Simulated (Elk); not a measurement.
# Cu in Elk: single point with PBE

Aim: the single point of Cu with PBE.

Everything below comes from runs of Elk 11.2.3 (patched build). Logs are shortened: lines on timing, memory, paths and dates and some standing lists are left out, and cuts for length are marked.

### 1 The cell of the first run

The cell holds a slab with vacuum, 6 atoms: a = 2.534 Å, b = 2.534 Å, c = 25.281 Å, α = 90.00°, β = 90.00°, γ = 120.00°.

### 2 Single point, PBE (the (0 0 1) slab of Cu, cut from the database cell, not relaxed)

elk.in reads:

```
tasks
  0
  33
  43
  53

xctype
  20

rgkmax
  8.0

gmaxvr
  14.0

lmaxapw
  9

lmaxo
  8

nrmtscf
  1.5

nempty
  8

epspot
  1e-06

epsengy
  1e-05

maxscl
  120

stype
  3

swidth
  0.001837466

tforce
  .true.

plot3d
  0 0 0
  1 0 0
  0 1 0
  0 0 1
  13 13 127

tshift
  .false.

sppath
  './'

avec
  4.78874867926 0.00000000000 0.00000000000
  -2.39437433962 4.14717800857 0.00000000000
  0.00000000000 0.00000000000 47.77497401458

atoms
  1
  'Cu.in'
  6
  0.6666666700 0.3333333400 0.2966604635   0.000 0.000 0.000
  0.3333333300 0.6666666600 0.3779962781   0.000 0.000 0.000
  0.6666666700 0.3333333400 0.4593320927   0.000 0.000 0.000
  0.3333333300 0.6666666600 0.5406679073   0.000 0.000 0.000
  0.6666666700 0.3333333400 0.6220037219   0.000 0.000 0.000
  0.3333333300 0.6666666600 0.7033395365   0.000 0.000 0.000

ngridk
  8 8 1
```

Cu.in reads:

```
 'Cu'                                       : spsymb
 'copper'                                   : spname
  -29.0000                                  : spzn
   115837.2717                              : spmass
  0.371391E-06    2.2300    42.9740    500    : rminsp, rmt, rmaxsp, nrmt
  10                                        : nstsp
   1   0   1   2.00000  T                   : nsp, lsp, ksp, occsp, spcore
   2   0   1   2.00000  T
   2   1   1   2.00000  T
   2   1   2   4.00000  T
   3   0   1   2.00000  T
   3   1   1   2.00000  F
   3   1   2   4.00000  F
   3   2   2   4.00000  F
   3   2   3   6.00000  F
   4   0   1   1.00000  F
   1                                        : apword
    0.1500   0  F                           : apwe0, apwdm, apwve
   0                                        : nlx
   5                                        : nlorb
   0   2                                    : lorbl, lorbord
    0.1500   0  F                           : lorbe0, lorbdm, lorbve
    0.1500   1  F
   1   2                                    : lorbl, lorbord
    0.1500   0  F                           : lorbe0, lorbdm, lorbve
    0.1500   1  F
   2   2                                    : lorbl, lorbord
    0.1500   0  F                           : lorbe0, lorbdm, lorbve
    0.1500   1  F
   1   2                                    : lorbl, lorbord
    0.1500   0  F                           : lorbe0, lorbdm, lorbve
   -2.6152   0  T
   2   2                                    : lorbl, lorbord
    0.1500   0  F                           : lorbe0, lorbdm, lorbve
   -0.1918   0  T
```

Potentials or basis: APW+lo.

Command:

```
$ OMP_NUM_THREADS=8 elk
```

INFO.OUT:

```text
┌─────────────────────────┐
│ Elk code version 11.2.3 │
└─────────────────────────┘

All units are atomic (Hartree, Bohr, etc.)

┌─────────────────────────────────────────────────┐
│ Ground-state run starting from atomic densities │
└─────────────────────────────────────────────────┘

Lattice vectors :
   4.788748679       0.000000000       0.000000000
  -2.394374340       4.147178009       0.000000000
   0.000000000       0.000000000       47.77497401

Reciprocal lattice vectors :
   1.312072470      0.7575253937      -0.000000000
   0.000000000       1.515050787       0.000000000
   0.000000000      -0.000000000      0.1315162475

Unit cell volume      :    948.8011046
Brillouin zone volume :   0.2614354181

Muffin-tin inner radius fraction :   0.1000000000E-01

Nuclei treated as point charges

Species : 1 (Cu)
 parameters loaded from : Cu.in
 name : copper
 nuclear charge    :   -29.00000000
 electronic charge :    29.00000000
 atomic mass :    115837.2717
 muffin-tin radius :    2.230000000
 number of radial points in muffin-tin :    749
 inner part over the whole radius :   0.9811377055E-02
 number on inner part of muffin-tin    :    533
 approximate nuclear radius :   0.7406004541E-04
 number of mesh points to nuclear radius :    267
 atomic positions (lattice), magnetic fields (Cartesian) :
  1 :  -0.33333333  0.33333334  0.29666046    0.00000000  0.00000000  0.00000000
  2 :   0.33333333 -0.33333334  0.37799628    0.00000000  0.00000000  0.00000000
  3 :  -0.33333333  0.33333334  0.45933209    0.00000000  0.00000000  0.00000000
  4 :   0.33333333 -0.33333334 -0.45933209    0.00000000  0.00000000  0.00000000
  5 :  -0.33333333  0.33333334 -0.37799628    0.00000000  0.00000000  0.00000000
  6 :   0.33333333 -0.33333334 -0.29666046    0.00000000  0.00000000  0.00000000

Total number of atoms per unit cell :    6
Total muffin-tin volume :    278.7112177
 ratio of muffin-tin to unit cell volume :   0.2937509415

Spin treatment :
 spin-unpolarised

Number of Bravais lattice symmetries :   24
Number of crystal symmetries         :   12
Crystal has inversion symmetry
Real symmetric eigensolver will be used

k-point grid :      8     8     1
k-point offset :    0.000000000       0.000000000       0.000000000
k-point set is reduced with full crystal symmetry group
Total number of k-points :       10

Muffin-tin radius times maximum |G+k| :    8.000000000
 using average radius
Maximum |G+k| for APW functions       :    3.587443946
Maximum (1/2)|G+k|²                   :    6.434877034
Maximum |G| for potential and density :    14.00000000
Constant for pseudocharge density :    8
 order of it for each species :   15
 order of it for pair densities of each species (exact exchange by exxq0 0: 17) :   13
Radial integration step length :    1

G-vector grid sizes :     24    24   216
Number of G-vectors :    44145

Maximum angular momentum used for
 APW functions            :    9
 outer part of muffin-tin :    8
 inner part of muffin-tin :    2

Total nuclear charge    :   -174.0000000
Total core charge       :    72.00000000
Total valence charge    :    102.0000000
Total excess charge     :    0.000000000
Total electronic charge :    174.0000000

Effective Wigner radius, rₛ :    1.091890552

Number of empty states         :     48
Total number of valence states :    100
Total number of core states    :     72

Third-order local-orbitals added for an l without core states : T
Total number of local-orbitals :    132

Exchange-correlation functional :     20     0     0
 Perdew-Burke-Ernzerhof, Phys. Rev. Lett. 77, 3865 (1996)
 gradient requirement :    1
 generalised gradient approximation (GGA)
[... 18 lines left out ...]

Energies :
 Fermi                       :     0.18271852056467E-01
 sum of occupied eigenvalues :     -5720.6314452592
 electron kinetic            :      10053.020150738
 core electron kinetic       :      8993.0010717860
 Coulomb                     :     -19581.272758117
 Coulomb potential           :     -15324.532315965
 nuclear-nuclear             :      8550.8312290757
 electron-nuclear            :     -40969.615246829
 Madelung                    :     -11919.006600135
 xc potential                :     -449.11928003183
 exchange                    :     -393.07394035217
 correlation                 :     -8.3701661311319
 electron entropic           :    -0.16127668571678E-02
 total energy                :     -9929.6983266299

Density of states at Fermi energy :    159.0665645
 (states/Hartree/unit cell)

Estimated indirect band gap :   0.5057411205E-03
 from k-point 5 to k-point 3
Estimated direct band gap   :   0.4169741383E-02
 at k-point 8

Charges :
 core                        :    72.00000000
 valence                     :    102.0000000
 interstitial                :    8.180907419
 muffin-tins (core leakage)
  species : 1 (Cu)
   atom 1                    :    27.51485683     (  0.4436592029E-03)
   atom 2                    :    27.68292491     (  0.4521604304E-03)
   atom 3                    :    27.71176455     (  0.4522311184E-03)
   atom 4                    :    27.71176455     (  0.4522311184E-03)
   atom 5                    :    27.68292491     (  0.4521604304E-03)
   atom 6                    :    27.51485683     (  0.4436592029E-03)
 total in muffin-tins        :    165.8190926
 total calculated charge     :    173.9962262
 total charge                :    174.0000000
 error                       :   0.3773786369E-02

┌─────────────────┐
│ Loop number : 2 │
└─────────────────┘

Energies :
 Fermi                       :     0.16308868099909E-01
 sum of occupied eigenvalues :     -5721.2662560413
 electron kinetic            :      10055.393553888
 core electron kinetic       :      8992.9495583487
 Coulomb                     :     -19583.569602481
 Coulomb potential           :     -15325.110018323
 nuclear-nuclear             :      8550.8312290757
 electron-nuclear            :     -40973.629952018
 Madelung                    :     -11921.014593319
 xc potential                :     -451.54979160590
 exchange                    :     -393.28152524484
 correlation                 :     -8.3708870508169
 electron entropic           :    -0.16421487387486E-02
 total energy                :     -9929.8301030371

Density of states at Fermi energy :    163.0997885
 (states/Hartree/unit cell)

Estimated indirect band gap :   0.4574293523E-03
 from k-point 5 to k-point 3
Estimated direct band gap   :   0.3704691194E-02
 at k-point 8

Charges :
 core                        :    72.00000000
 valence                     :    102.0000000
 interstitial                :    8.106488678
 muffin-tins (core leakage)
  species : 1 (Cu)
   atom 1                    :    27.54219288     (  0.4415575035E-03)
   atom 2                    :    27.69356594     (  0.4500693160E-03)
   atom 3                    :    27.71099685     (  0.4501845438E-03)
   atom 4                    :    27.71099685     (  0.4501845438E-03)
   atom 5                    :    27.69356594     (  0.4500693160E-03)
   atom 6                    :    27.54219288     (  0.4415575035E-03)
 total in muffin-tins        :    165.8935113
 total calculated charge     :    173.9962410
 total charge                :    174.0000000
 error                       :   0.3759034516E-02

RMS change in Kohn-Sham potential (target) :   0.4170964168     (  0.1000000000E-05)
Absolute change in total energy (target)   :   0.1317764072     (  0.1000000000E-04)

[... 29 loops left out; their totals and residuals stand in TOTENERGY.OUT and RMSDVS.OUT ...]

┌──────────────────┐
│ Loop number : 32 │
└──────────────────┘

Energies :
 Fermi                       :     0.45910118537286E-01
 sum of occupied eigenvalues :     -5720.5079163842
 electron kinetic            :      10100.227388120
 core electron kinetic       :      8992.2776057684
 Coulomb                     :     -19624.544102624
 Coulomb potential           :     -15293.326535309
 nuclear-nuclear             :      8550.8312290757
 electron-nuclear            :     -41087.318506386
 Madelung                    :     -11977.880834970
 xc potential                :     -527.40876919514
 exchange                    :     -397.44154297262
 correlation                 :     -8.3835228394746
 electron entropic           :    -0.16007927460238E-02
 total energy                :     -9930.1433811087

Density of states at Fermi energy :    153.3505271
 (states/Hartree/unit cell)

Estimated indirect band gap :   0.2026038397E-02
 from k-point 3 to k-point 5
Estimated direct band gap   :   0.6076346080E-02
 at k-point 8

Charges :
 core                        :    72.00000000
 valence                     :    102.0000000
 interstitial                :    6.536268222
 muffin-tins (core leakage)
  species : 1 (Cu)
   atom 1                    :    27.85301595     (  0.4048087906E-03)
   atom 2                    :    27.93725796     (  0.4072260386E-03)
   atom 3                    :    27.94159199     (  0.4069674377E-03)
   atom 4                    :    27.94159199     (  0.4069674377E-03)
   atom 5                    :    27.93725796     (  0.4072260386E-03)
   atom 6                    :    27.85301595     (  0.4048087906E-03)
 total in muffin-tins        :    167.4637318
 total calculated charge     :    173.9965401
 total charge                :    174.0000000
 error                       :   0.3459910718E-02

RMS change in Kohn-Sham potential (target) :   0.1072454981E-06 (  0.1000000000E-05)
Absolute change in total energy (target)   :   0.8189237633E-05 (  0.1000000000E-04)

Convergence targets achieved

┌──────────────────┐
│ Loop number : 33 │
└──────────────────┘

Energies :
 Fermi                       :     0.45910110772661E-01
 sum of occupied eigenvalues :     -5720.5079174360
 electron kinetic            :      10100.227389702
 core electron kinetic       :      8992.2776056762
 Coulomb                     :     -19624.544102756
 Coulomb potential           :     -15293.326572419
 nuclear-nuclear             :      8550.8312290757
 electron-nuclear            :     -41087.318469559
 Madelung                    :     -11977.880816547
 xc potential                :     -527.40873471920
 exchange                    :     -397.44154300491
 correlation                 :     -8.3835228380125
 electron entropic           :    -0.16007938247429E-02
 total energy                :     -9930.1433796909

Density of states at Fermi energy :    153.3506477
 (states/Hartree/unit cell)

Estimated indirect band gap :   0.2026032788E-02
 from k-point 3 to k-point 5
Estimated direct band gap   :   0.6076335896E-02
 at k-point 8

Charges :
 core                        :    72.00000000
 valence                     :    102.0000000
 interstitial                :    6.536268195
 muffin-tins (core leakage)
  species : 1 (Cu)
   atom 1                    :    27.85301605     (  0.4048087881E-03)
   atom 2                    :    27.93725803     (  0.4072260367E-03)
   atom 3                    :    27.94159182     (  0.4069674337E-03)
   atom 4                    :    27.94159182     (  0.4069674337E-03)
   atom 5                    :    27.93725803     (  0.4072260367E-03)
   atom 6                    :    27.85301605     (  0.4048087881E-03)
 total in muffin-tins        :    167.4637318
 total calculated charge     :    173.9965401
 total charge                :    174.0000000
 error                       :   0.3459910703E-02

┌──────────────────────────────┐
│ Self-consistent loop stopped │
└──────────────────────────────┘

Warning : core states of species 1 leak from the muffin-tin :   0.4072260367E-03

Wrote STATE.OUT

Warning : forces can be off the total's slope at a low rgkmax or by a GGA

Forces :
 species :    1 (Cu)
  atom :    1
   Hellmann-Feynman          :     0.00000000    0.00000000    0.19406618
   IBS                       :     0.00000000   -0.00000000   -0.20072906
   total force               :     0.00000000    0.00000000   -0.00666288
   total magnitude           :     0.00666288
  atom :    2
   Hellmann-Feynman          :     0.00000000   -0.00000000    0.11602612
   IBS                       :    -0.00000000    0.00000000   -0.11498750
   total force               :     0.00000000   -0.00000000    0.00103862
   total magnitude           :     0.00103862
  atom :    3
   Hellmann-Feynman          :     0.00000000    0.00000000   -0.03277535
   IBS                       :     0.00000000   -0.00000000    0.03120990
   total force               :     0.00000000   -0.00000000   -0.00156545
   total magnitude           :     0.00156545
  atom :    4
   Hellmann-Feynman          :     0.00000000   -0.00000000    0.03277535
   IBS                       :    -0.00000000    0.00000000   -0.03120990
   total force               :    -0.00000000    0.00000000    0.00156545
   total magnitude           :     0.00156545
  atom :    5
   Hellmann-Feynman          :    -0.00000000    0.00000000   -0.11602612
   IBS                       :     0.00000000   -0.00000000    0.11498750
   total force               :    -0.00000000    0.00000000   -0.00103862
   total magnitude           :     0.00103862
  atom :    6
   Hellmann-Feynman          :    -0.00000000   -0.00000000   -0.19406618
   IBS                       :     0.00000000    0.00000000    0.20072906
   total force               :    -0.00000000    0.00000000    0.00666288
   total magnitude           :     0.00666288
```

Wall time 71 s (8 threads of Arm Neoverse V1, shared host); peak memory 0.64 GiB.

Results:

```
Free energy                          : -270212.9670 eV
Largest force                        : 0.343 eV/Å
Band gap on the k mesh               : none (metal or under the smearing width)
Work function                        : 4.98 eV
Density of states at the Fermi level : 5.64 states/eV per cell
```

Forces on the atoms (eV/Å):
```
Cu   0.000  0.000 -0.343
Cu   0.000  0.000  0.053
Cu   0.000  0.000 -0.080
Cu   0.000  0.000  0.080
Cu   0.000  0.000 -0.053
Cu   0.000  0.000  0.343
```

Caveat: levels beside a vacuum are less certain in this program; with lmaxo under 10 this program's forces and energies of distorted or low-symmetry cells aren't converged; forces at this basis size can be off by some per cent; some core charge leaks from the spheres.
